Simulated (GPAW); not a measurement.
# BiTeBr (P3m1) in GPAW: band structure with r2SCAN

Aim: the band structure of BiTeBr with r2SCAN.

All numbers are computed with GPAW 26.7.0; they aren't measurements. Logs are shortened: lines on timing, memory, paths and dates and some standing lists are left out, and cuts for length are marked. The log counts tension as positive stress, the text compression.

**Experimental background.**

From “Strongly spin-orbit coupled two-dimensional electron gas emerging near the surface of polar semiconductors”, 2012, arxiv:1212.1552, for a bulk crystal of BiTeBr: band gap 0.6 eV (optical).

How close the calculation comes is told below.

### Step 1. The crystal as given

The structure is trigonal, space group P3m1 (No. 156). Conventional cell: a = 4.310 Å, b = 4.310 Å, c = 6.808 Å, α = 90.00°, β = 90.00°, γ = 120.00°. Bi (site symmetry 3m) has 3 Te at 3.03 Å and 3 Br at 3.11 Å as nearest neighbours. Te (site symmetry 3m) is surrounded by 3 Bi at 3.03 Å. Br (site symmetry 3m) is surrounded by 3 Bi at 3.11 Å.

The cell is a database's computed one.

### Step 2. Band structure, r2SCAN

Contents of run.py:

```python
from ase import Atoms
from ase.dft.bandgap import bandgap
from ase.io import write
from ase.units import GPa
from gpaw import GPAW, PW

atoms = Atoms(['Bi', 'Te', 'Br'],
              cell=[[4.3096251506, 0.0, 0.0],
                    [-2.1548125753, 3.7322448612, 0.0],
                    [0.0, 0.0, 6.80777322]],
              scaled_positions=[[0.0, 0.0, 0.00614795],
                                [0.3333333333, 0.6666666667, 0.26093199],
                                [0.6666666667, 0.3333333333, 0.73292006]],
              pbc=True)

calc = GPAW(mode=PW(600),
            xc='MGGA_X_R2SCAN+MGGA_C_R2SCAN',
            kpts={'size': (6, 6, 3), 'gamma': True},
            occupations={'name': 'fermi-dirac', 'width': 0.05},
            nbands=25,
            convergence={'density': 1e-05, 'energy': 1e-05},
            maxiter=150,
            txt='gpaw.txt')
atoms.calc = calc
energy = atoms.get_potential_energy()
forces = atoms.get_forces()
stress = atoms.get_stress()
calc.write('gs.gpw')
write('result.traj', atoms)
print(f'Energy: {energy:.6f} eV')
print('Forces (eV/A):')
print(forces.round(4))
print('Stress (GPa):', (stress / GPa).round(3))
print('Fermi level:', round(calc.get_fermi_level(), 4), 'eV')
print(f'Gap: {bandgap(calc)[0]:.4f} eV, direct: {bandgap(calc, direct=True)[0]:.4f} eV')

path = atoms.cell.bandpath('GMKGALHA,LM,KH', npoints=60, eps=1e-4)
bs_calc = calc.fixed_density(kpts=path, symmetry='off', nbands=44,
                             convergence={'bands': 'CBM+6.0', 'eigenstates': 1e-6}, txt='bands.txt')
bs = bs_calc.band_structure()
bs.write('bs.json')
print(f'Gap on the path: {bandgap(bs_calc)[0]:.4f} eV')
```

Potentials or basis: GPAW PAW data sets (gpaw-data 1.2.1), pw.

Launch:

```
$ OMP_NUM_THREADS=1 python run.py
```

gpaw.txt:

```text
__  _  _
 | _ |_)|_||  |
 |__||  | ||/\| - 26.7.0

Input parameters:
  mode=PW(ecut=600.0),
  convergence={'density': 1e-05, 'energy': 1e-05},
  kpts=MonkhorstPack(size=(6, 6, 3), gamma=True),
  maxiter=150,
  nbands=25,
  occupations=Occupations(name='fermi-dirac', width=0.05),
  xc=XC(name='MGGA_X_R2SCAN+MGGA_C_R2SCAN')

Diagonalizing LCAO Hamiltonian
Converting LCAO to pw mode

             Br

         Te

       Bi

Atoms  # Å, Bohr magnetons
|   | symbol |         x |        y |        z |    initial magnetic moments |
|---|--------|-----------|----------|----------|-----------------------------|
| 0 |     Bi |  0.000000 | 0.000000 | 0.041854 | ( 0.0000,  0.0000,  0.0000) |
| 1 |     Te | -0.000000 | 2.488163 | 1.776366 | ( 0.0000,  0.0000,  0.0000) |
| 2 |     Br |  2.154813 | 1.244082 | 4.989554 | ( 0.0000,  0.0000,  0.0000) |

Unit cell  # Å
| periodic |         x |        y |        z |  lengths |     angles |
|----------|-----------|----------|----------|----------|------------|
|      yes |  4.309625 | 0.000000 | 0.000000 | 4.309625 |  90.000000 |
|      yes | -2.154813 | 3.732245 | 0.000000 | 4.309625 |  90.000000 |
|      yes |  0.000000 | 0.000000 | 6.807773 | 6.807773 | 120.000000 |

Number of symmetries: 6
Symmetry operations  # r_c * U_cc + t_c -> r_c
|   | kind |            matrix            |
|---|------|------------------------------|
| 0 |  σ   |  1, 1, 0,  0,-1, 0,  0, 0, 1 |
| 1 |  E   |  1, 0, 0,  0, 1, 0,  0, 0, 1 |
| 2 |  C3  |  0, 1, 0, -1,-1, 0,  0, 0, 1 |
| 3 |  σ   |  0,-1, 0, -1, 0, 0,  0, 0, 1 |
| 4 |  σ   | -1, 0, 0,  1, 1, 0,  0, 0, 1 |
| 5 |  C3  | -1,-1, 0,  1, 0, 0,  0, 0, 1 |

BZ-sampling:
  Number of BZ points: 108
  Number of IBZ points: 17

  Monkhorst-Pack size: [6, 6, 3]
  Monkhorst-Pack shift: [0.08333333333333333, 0.08333333333333333, 0.0]

K-points  # in reciprocal-cell coordinates
|     |                                coordinates |     weight |
|-----|--------------------------------------------|------------|
|   0 | (  0.00000000,   0.00000000,   0.00000000) | 0.00925926 |
|   1 | (  0.00000000,   0.00000000,   0.33333333) | 0.01851852 |
|   2 | (  0.16666667,   0.00000000,  -0.33333333) | 0.05555556 |
|   3 | (  0.16666667,   0.00000000,   0.00000000) | 0.05555556 |
|   4 | (  0.16666667,   0.00000000,   0.33333333) | 0.05555556 |
|   5 | (  0.33333333,  -0.16666667,   0.00000000) | 0.05555556 |
|   6 | (  0.33333333,  -0.16666667,   0.33333333) | 0.11111111 |
|   7 | (  0.33333333,   0.00000000,  -0.33333333) | 0.05555556 |
|   8 | (  0.33333333,   0.00000000,   0.00000000) | 0.05555556 |
|   9 | (  0.33333333,   0.00000000,   0.33333333) | 0.05555556 |
| ... |                                            |            |
|  16 | (  0.50000000,   0.50000000,   0.33333333) | 0.05555556 |

Plane wave coefficients: 3693
Cutoff: 600.0 eV

Spin-components: 1 (collinear spins)
Bands:           25
Projectors:      16
Spin-degeneracy: 2
Datatype:        complex128

Parallelization:
  kpt:    1
  domain: 1
  band:   1

Density:
  Valence electrons: 28.0
  Components: 1
  Grid points: [25 25 40]
  Charge: 0.0  # |e|

Potential:
  Grid points: [25 25 40]

species:
  Bi:
    name:    Bismuth
    Z:       83.0
    valence: 15
    core:    68
    charge:  0.0  # [|e|]
    compensation charges:
      type: gauss
      rc: 0.38  # [Å]
      lmax: 2
    cutoffs:
      filter: 2.23  # [Å]
      core: 2.33  # [Å]
    projectors
    | kind |    occ | energy [eV] | rcut [Å] |
    |------|--------|-------------|----------|
    |   6s |  2.000 |     -14.385 |    1.286 |
    |   6p |  3.000 |      -4.580 |    1.275 |
    |   5d | 10.000 |     -27.119 |    1.349 |
    |    s |        |      12.827 |    1.286 |
    |    p |        |      22.631 |    1.275 |
    |    d |        |       0.093 |    1.349 |

    Using partial waves for Bi as LCAO basis

  Te:
    name:    Tellurium
    Z:       52.0
    valence: 6
    core:    46
    charge:  0.0  # [|e|]
    compensation charges:
      type: gauss
      rc: 0.36  # [Å]
      lmax: 2
    cutoffs:
      filter: 2.09  # [Å]
      core: 3.17  # [Å]
    projectors
    | kind |    occ | energy [eV] | rcut [Å] |
    |------|--------|-------------|----------|
    |   5s |  2.000 |     -15.089 |    1.180 |
    |   5p |  4.000 |      -5.955 |    1.196 |
    |    s |        |      12.123 |    1.180 |
    |    p |        |      21.256 |    1.196 |
    |    d |        |       0.000 |    1.238 |

    Using partial waves for Te as LCAO basis

  Br:
    name:    Bromine
    Z:       35.0
    valence: 7
    core:    28
    charge:  0.0  # [|e|]
    compensation charges:
      type: gauss
      rc: 0.35  # [Å]
      lmax: 2
    cutoffs:
      filter: 1.98  # [Å]
      core: 2.38  # [Å]
    projectors
    | kind |    occ | energy [eV] | rcut [Å] |
    |------|--------|-------------|----------|
    |   4s |  2.000 |     -20.121 |    1.111 |
    |   4p |  5.000 |      -7.861 |    1.111 |
    |    s |        |       7.091 |    1.111 |
    |    p |        |      19.351 |    1.111 |
    |    d |        |       0.000 |    1.111 |

    Using partial waves for Br as LCAO basis

Reference energy: -840541.314116  # eV

eigensolver:
  PPCG
  Converge bands: occupied
  niter=2

density mixing:
  MSR1-Mixer
  Pratt-step length: 0.05
  Maximum mixing coefficient: 0.75
  Old densities: 10
  SVD Regularization: 0.005
  Good broyden scale: 1.0
  Trust region scale: 1.0
  Backstep threshold: 4.0
  History deletion threshold: 6.0
  Fourier metric: weight=20.0, sigma=0.015

occupation numbers:
  Fermi-Dirac:
    width: 0.0500  # eV

poisson solver:
  ecut: 4800.0  # eV

xc functional:
  name: MGGA_X_R2SCAN+MGGA_C_R2SCAN with 2 nearest neighbor stencil

convergence criteria:
- Maximum integral of absolute [dens]ity change: 1e-05 electrons / valence electron
- Maximum [total energy] change in last 3 cyles: 1e-05 eV / valence electron
- Maximum integral of absolute [eigenst]ate change: 4e-08 eV^2 / valence electron
maximum number of iterations: 150

SCF iterations
|iter     | |      energy | eigst |  dens |
|---------|-|-------------|-------|-------|
|iter:   1| |  -58.882678 | -0.44 |       |
|iter:   2| |  -53.316890 | -1.79 | -1.28 |
|iter:   3| |  -55.229480 | -1.37 | -1.28 |
|iter:   4| |  -53.334493 | -1.37 | -0.98 |
|iter:   5| |  -53.144804 | -2.67 | -1.49 |
|iter:   6| |  -53.172699 | -2.83 | -1.80 |
|iter:   7| |  -53.157417 | -3.47 | -1.99 |
|iter:   8| |  -53.157395 | -5.01 | -2.90 |
|iter:   9| |  -53.157382c| -5.68 | -3.26 |
|iter:  10| |  -53.157387c| -6.65 | -3.85 |
|iter:  11| |  -53.157387c| -7.35 | -4.38 |
|iter:  12| |  -53.157387c| -8.00c| -4.92 |
|iter:  13| |  -53.157387c| -8.54c| -5.39c|

Converged in 13 steps
Energy contributions relative to reference atoms: (reference = -840541.314116)

Energy contributions:
  Kinetic:          26.523916
  Coulomb:         -25.517091
  Zero:             -1.624714
  External:          0.000000
  Xc:              -52.539498
  Entropy:          -0.000000
  Spinorbit:         0.000000
  ----------------------------
  Free energy:     -53.157387
  Extrapolated:    -53.157387

dipole moment: (-9.367573, -14.003076, -25.880415)  # |e|*Ang

Fermi level: 3.770
Eigenvalues  # (at kpt = [0.000, 0.000, 0.000])
| band index |      eig [eV] | occ [0-2] |
|------------|---------------|-----------|
|          0 |       -20.565 |     2.000 |
|        ... |               |           |
|          6 |        -9.275 |     2.000 |
|          7 |        -5.420 |     2.000 |
|          8 |         1.027 |     2.000 |
|          9 |         1.067 |     2.000 |
|         10 |         1.067 |     2.000 |
|         11 |         2.262 |     2.000 |
[... 8 lines left out ...]
|         20 |        11.322 |     0.000 |
|         21 |        11.322 |     0.000 |
|        ... |               |           |
|         24 |        13.188 |     0.000 |

Gap: 1.738 eV
Transition (v -> c):
  (s=0, k=4, n=13, [0.17, 0.00, 0.33]) -> (s=0, k=1, n=14, [0.00, 0.00, 0.33])
Direct/indirect transitions are different
Direct gap: 1.802 eV
Transition at: (s=0, k=1, n=13, [0.00, 0.00, 0.33])

Forces  # eV/Ang
|       x |        y |        z |
|---------|----------|----------|
| 0.00000 | -0.00000 |  0.06028 |  # Bi   0
| 0.00000 |  0.00000 | -0.03911 |  # Te   1
| 0.00000 |  0.00000 | -0.02118 |  # Br   2

Stress tensor  # eV/Ang^3
|         x |         y |         z |
|-----------|-----------|-----------|
| -0.000678 |  0.000000 |  0.000000 |
|  0.000000 | -0.000678 |  0.000000 |
|  0.000000 |  0.000000 | -0.000425 |

# Writing to gs.gpw (mode='')
```

Run time: 4.2 min. Hardware: 1 thread of Arm Neoverse V2, shared host; peak memory 0.64 GiB.

Results:

* Free energy: -53.1574 eV
* Pressure: 0.1 GPa
* Largest force: 0.060 eV/Å
* Band gap on the k mesh: 1.74 eV, indirect (least direct gap 1.80 eV)
* Band gap along the path: 1.51 eV, indirect (least direct gap 1.55 eV)

Forces on the atoms (eV/Å):
```
Bi   0.000  0.000  0.060
Te   0.000  0.000 -0.039
Br   0.000  0.000 -0.021
```

Levels at the corners of the path, in eV from the valence-band top:
| point | band 10 | band 11 | band 12 | band 13 | band 14 | band 15 | band 16 | band 17 | band 18 | band 19 |
| --- | --- | --- | --- | --- | --- | --- | --- | --- | --- | --- |
| Γ | -1.94 | -1.94 | -0.74 | -0.68 | -0.68 | 1.84 | 2.58 | 2.58 | 6.96 | 7.76 |
| M | -3.19 | -2.87 | -2.03 | -1.08 | -0.67 | 2.25 | 3.27 | 4.26 | 5.23 | 8.82 |
| K | -3.31 | -3.25 | -2.18 | -1.77 | -1.09 | 3.52 | 4.21 | 4.29 | 6.91 | 7.60 |
| Γ | -1.94 | -1.94 | -0.74 | -0.68 | -0.68 | 1.84 | 2.58 | 2.58 | 6.96 | 7.76 |
| A | -1.96 | -1.96 | -0.60 | -0.60 | -0.04 | 1.51 | 2.40 | 2.40 | 6.76 | 7.85 |
| L | -2.74 | -2.68 | -1.54 | -1.38 | -1.19 | 2.83 | 3.17 | 3.68 | 5.98 | 7.93 |
| H | -3.69 | -3.57 | -1.38 | -0.94 | -0.52 | 2.52 | 3.45 | 3.78 | 7.57 | 7.98 |
| A | -1.96 | -1.96 | -0.60 | -0.60 | -0.04 | 1.51 | 2.40 | 2.40 | 6.76 | 7.85 |
| L | -2.74 | -2.68 | -1.54 | -1.38 | -1.19 | 2.83 | 3.17 | 3.68 | 5.98 | 7.93 |
| M | -3.19 | -2.87 | -2.03 | -1.08 | -0.67 | 2.25 | 3.27 | 4.26 | 5.23 | 8.82 |
| K | -3.31 | -3.25 | -2.18 | -1.77 | -1.09 | 3.52 | 4.21 | 4.29 | 6.91 | 7.60 |
| H | -3.69 | -3.57 | -1.38 | -0.94 | -0.52 | 2.52 | 3.45 | 3.78 | 7.57 | 7.98 |

Caveat: the PAW data sets were made with another functional, which shifts forces and pressure a little; spin-orbit coupling is left out, which as a rule narrows the gap of such compounds by several tenths of an eV; the mesh misses the band edges, which the band path finds closer together.

### Step 3. For comparison

An earlier run on the cell as given: functional PBE; potentials or basis GPAW PAW data sets (gpaw-data 1.2.1); cutoff 600 eV; basis pw; k mesh 7 × 7 × 4; occupations fermi-dirac, width 0.05 eV; no spin polarisation.

* Pressure: 0.9 GPa
* Largest force: 0.096 eV/Å
* Band gap on the k mesh: 1.26 eV, direct

### Step 4. How close it comes

Step 2. Measured gap of BiTeBr: 0.6 eV (optical; quoted in “Strongly spin-orbit coupled two-dimensional electron gas emerging near the surface of polar semiconductors”, 2012, arxiv:1212.1552). This calculation gives 1.51 eV (+0.91 eV). Spin-orbit coupling on Bi, Br, Te is left out. The value is that of r2SCAN, without temperature or zero-point motion. The cell is a database's relaxed one, not the measured one, which moves gaps too.
